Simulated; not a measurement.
A plane-wave DFT run (scalar-relativistic PAW potentials unless the input names others): input and command.

```yaml
crystal:
  lattice:
    - [3.62456679, 0.0, 0.0]
    - [0.0, 3.62456679, 0.0]
    - [0.0, 0.0, 3.62456679]
  atoms:
    - { symbol: Ni, position: [0.5, 0.0, 0.5], spin: 0.83 }
    - { symbol: Ni, position: [0.0, 0.5, 0.5], spin: 0.83 }
    - { symbol: Ni, position: [0.5, 0.5, 0.0], spin: 0.83 }
    - { symbol: Pt, position: [0.0, 0.0, 0.0], spin: 0.4 }
basis:
  ecutwfc: 420
kpoints:
  mp_grid: { grid: [1, 1, 1] }
hamiltonian:
  xc: pbe
scf:
  occupations: { method: gaussian, width: 0.1 }
  max_iter: 100
output:
  forces: true
  eigenvalues: true
  stress: true
magnetization:
  spin_polarized: true
```

```bash
dft run input.yaml --threads 1 --pin off --max-ram 2560MiB --backend cpu --events-out ev --progress --plain --runs-dir out
```

Abridged log:
```
Basis set: ecut = 420 eV, 925 PW (Γ), exchange–correlation on 50×50×50 points (8 copies of the dense FFT grid, shifted against one another)
Bands: 45, of which v1, the nominal top of the filled ones, is band 36 counted from 1 (35 counted from 0)
Symmetry: 48 space group operations
k-points: 1
SCF iter   1: F=—  HF=-30027.049362 eV  |F-HF|=—  |Δ(HF+E_count)|=         —  Δρ=1.49e-1 (↑1.27e-1 ↓1.49e-1) dr2=3.91e0  dr2_m=7.56e0  M=7.972 μB ∫|m|=7.973 μB  β_m=0.30  ethr=3.10e-3  ⟨swp⟩=9.0  Hψ=353  notcnv=0
Mixer restart at iter 1: flushing history
spin=Collinear: Kerker preconditioning applied to the charge; magnetization (m = ρ↑ − ρ↓) channel mixes plain (no charge-response kernel on spin).
SCF iter   2: F=—  HF=-30026.956237 eV  |F-HF|=—  |Δ(HF+E_count)|=   9.31e-2  Δρ=9.03e-2 (↑9.03e-2 ↓7.05e-2) dr2=3.44e0  dr2_m=1.99e0  M=8.000 μB ∫|m|=8.001 μB  β_m=0.45  ethr=3.10e-3  ⟨swp⟩=2.0  Hψ=114  notcnv=0  defer=5
SCF iter   3: F=—  HF=-30031.152186 eV  |F-HF|=—  |Δ(HF+E_count)|=    4.20e0  Δρ=3.81e-2 (↑2.36e-2 ↓3.81e-2) dr2=5.94e-1  dr2_m=3.15e-1  M=8.000 μB ∫|m|=8.002 μB  β_m=0.50  ethr=3.10e-3  ⟨swp⟩=3.5  Hψ=177  notcnv=0  defer=5
SCF iter   4: F=—  HF=-30031.566981 eV  |F-HF|=—  |Δ(HF+E_count)|=   4.15e-1  Δρ=4.60e-2 (↑1.26e-2 ↓4.60e-2) dr2=1.17e0  dr2_m=1.98e-1  M=6.844 μB ∫|m|=6.847 μB  β_m=0.57  ethr=8.26e-4  ⟨swp⟩=3.0  Hψ=158  notcnv=0  defer=6
SCF iter   5: F=—  HF=-30031.614472 eV  |F-HF|=—  |Δ(HF+E_count)|=   4.75e-2  Δρ=3.86e-2 (↑8.41e-3 ↓3.86e-2) dr2=6.61e-1  dr2_m=1.38e-1  M=6.468 μB ∫|m|=6.472 μB  β_m=0.67  ethr=8.26e-4  ⟨swp⟩=2.0  Hψ=114  notcnv=0  defer=6
SCF iter   6: F=—  HF=-30031.676589 eV  |F-HF|=—  |Δ(HF+E_count)|=   6.21e-2  Δρ=1.84e-2 (↑2.48e-3 ↓1.84e-2) dr2=6.84e-2  dr2_m=3.77e-2  M=6.403 μB ∫|m|=6.407 μB  β_m=0.84  ethr=8.26e-4  ⟨swp⟩=4.0  Hψ=157  notcnv=0  defer=6
SCF iter   7: F=—  HF=-30031.771034 eV  |F-HF|=—  |Δ(HF+E_count)|=   9.44e-2  Δρ=1.16e-2 (↑1.65e-3 ↓1.16e-2) dr2=1.39e-2  dr2_m=1.46e-2  M=6.552 μB ∫|m|=6.557 μB  β_m=0.92  ethr=9.50e-5  ⟨swp⟩=2.0  Hψ=141  notcnv=0  defer=6
SCF iter   8: F=—  HF=-30031.785422 eV  |F-HF|=—  |Δ(HF+E_count)|=   1.44e-2  Δρ=8.21e-3 (↑2.22e-3 ↓8.21e-3) dr2=1.05e-2  dr2_m=8.32e-3  M=6.798 μB ∫|m|=6.803 μB  β_m=0.90  ethr=1.94e-5  ⟨swp⟩=2.0  Hψ=155  notcnv=0  defer=6
   ...
SCF iter   1: F=—  HF=-30031.800665 eV  |F-HF|=—  |Δ(HF+E_count)|=         —  Δρ=6.64e-7 (↑4.64e-7 ↓6.64e-7) dr2=1.80e-10  dr2_m=7.52e-11  M=6.730 μB ∫|m|=6.735 μB  β_m=0.30  ethr=1.00e-12  ⟨swp⟩=3.0  Hψ=384  notcnv=0
spin=Collinear: Resta preconditioning applied to the charge; magnetization (m = ρ↑ − ρ↓) channel mixes plain (no charge-response kernel on spin).
SCF iter   2: F=-30031.800665 eV  HF=-30031.800665 eV  |F-HF|=1.22e-9  |Δ(HF+E_count)|=  3.27e-11  Δρ=2.38e-6 (↑6.80e-7 ↓2.38e-6) dr2=2.01e-9  dr2_m=6.99e-10  M=6.730 μB ∫|m|=6.735 μB  ethr=1.00e-12  ⟨swp⟩=5.5  Hψ=211  notcnv=0
SCF 3 converged in 2 iterations: F = -30031.800665 eV  dr2 = 2.01e-9
Symmetry: 4 space group operations
SCF iter   1: F=—  HF=-30031.800665 eV  |F-HF|=—  |Δ(HF+E_count)|=         —  Δρ=2.38e-6 (↑6.78e-7 ↓2.38e-6) dr2=2.02e-9  dr2_m=6.96e-10  M=6.730 μB ∫|m|=6.735 μB  ethr=7.56e-11  ⟨swp⟩=2.0  Hψ=1126  notcnv=0
spin=Collinear: Resta preconditioning applied to the charge; magnetization (m = ρ↑ − ρ↓) channel mixes plain (no charge-response kernel on spin).
SCF iter   2: F=—  HF=-30031.800729 eV  |F-HF|=—  |Δ(HF+E_count)|=   6.37e-5  Δρ=5.10e-4 (↑2.60e-4 ↓5.10e-4) dr2=9.42e-5  dr2_m=3.54e-5  M=6.733 μB ∫|m|=6.738 μB  ethr=1.39e-6  ⟨swp⟩=2.0  Hψ=407  notcnv=0
SCF iter   3: F=—  HF=-30031.800720 eV  |F-HF|=—  |Δ(HF+E_count)|=   8.84e-6  Δρ=2.60e-4 (↑5.89e-5 ↓2.60e-4) dr2=2.16e-5  dr2_m=7.14e-6  M=6.732 μB ∫|m|=6.737 μB  ethr=2.40e-7  ⟨swp⟩=2.0  Hψ=224  notcnv=0
SCF iter   4: F=—  HF=-30031.800756 eV  |F-HF|=—  |Δ(HF+E_count)|=   3.58e-5  Δρ=7.11e-5 (↑1.64e-5 ↓7.11e-5) dr2=2.22e-6  dr2_m=4.44e-7  M=6.742 μB ∫|m|=6.748 μB  ethr=5.32e-8  ⟨swp⟩=2.0  Hψ=221  notcnv=0
SCF iter   5: F=—  HF=-30031.800756 eV  |F-HF|=—  |Δ(HF+E_count)|=   1.71e-7  Δρ=4.15e-5 (↑5.36e-6 ↓4.15e-5) dr2=6.09e-7  dr2_m=1.69e-7  M=6.743 μB ∫|m|=6.748 μB  ethr=4.67e-9  ⟨swp⟩=1.5  Hψ=210  notcnv=0
SCF iter   6: F=-30031.800756 eV  HF=-30031.800756 eV  |F-HF|=2.24e-8  |Δ(HF+E_count)|=   1.14e-8  Δρ=7.43e-6 (↑2.59e-6 ↓7.43e-6) dr2=2.62e-8  dr2_m=5.20e-9  M=6.743 μB ∫|m|=6.749 μB  ethr=1.39e-10  ⟨swp⟩=2.0  Hψ=257  notcnv=0
an SCF along what the orbitals of the run's state read of its open shells (or to have them read: on a GPU, or by another smearing), with 44 of the crystal's symmetry operations given up, reached no lower state that the run goes on to. This is no proof of a minimum
SCF converged after 2 iterations
Magnetization: 6.7298 μB (39.3649 up, 32.6351 down)
Absolute magnetization: 6.7346 μB (∫|ρ↑−ρ↓|, with the PAW one-centre terms)
Spin contamination: 0.0021 ħ² per cell (⟨S²⟩ above its minimum at these occupations)
Per-site moments (μB) at R_I (Å): [(1.47927500, 1.05721924), (1.47927500, 1.05721924), (1.47927500, 1.05721924), (1.01534867, 1.05721924)]
Free energy (F): -30031.800665 eV
Harris-Foulkes:  -30031.800665 eV  (|F-HF|=1.22e-9)
Internal energy: -30031.692898 eV  (E = F + TS)
E sigma→0 (E₀):  -30031.746782 eV
Entropy (-TS):   -0.107768 eV (-26.942 meV/atom)
Fermi energy:    21.522849 eV
--- Forces (eV/Å), atoms counted from 1 ---
  atom   1  Ni     0.00000000     0.00000000     0.00000000
  atom   2  Ni     0.00000000     0.00000000     0.00000000
  atom   3  Ni     0.00000000     0.00000000     0.00000000
  atom   4  Pt     0.00000000     0.00000000     0.00000000
--- Stress (GPa, compression-positive) ---
       59.406375      -2.111768      -2.111768
       -2.111768      59.406375      -2.111768
       -2.111768      -2.111768      59.406375
  P = ⅓ Tr σ = 59.4064 GPa (594.064 kbar)
```

Q: What should be changed?

A: The fault is one k-point for a small cell (kpoints.mp_grid.grid: [12, 12, 12] → [1, 1, 1], the first being the value of the sound run). Setting it back cures it. The run converged all the same, with an energy at zero smearing 2.7 eV/atom above the reference's, pressure 59.41 GPa, largest force 0.000 eV/Å, no gap on the mesh, so convergence alone doesn't show that an input is right. A reference run from the same start on usual settings converged with pressure 5.67 GPa, largest force 0.000 eV/Å, no gap on the mesh.

Cost: of two timed runs behind this (inputs of 4 atoms), the shorter took 20 s of wall time and the longer 58 s, on one thread (processor not recorded). Among them: PBE single point, 58 s. The program was a development build.
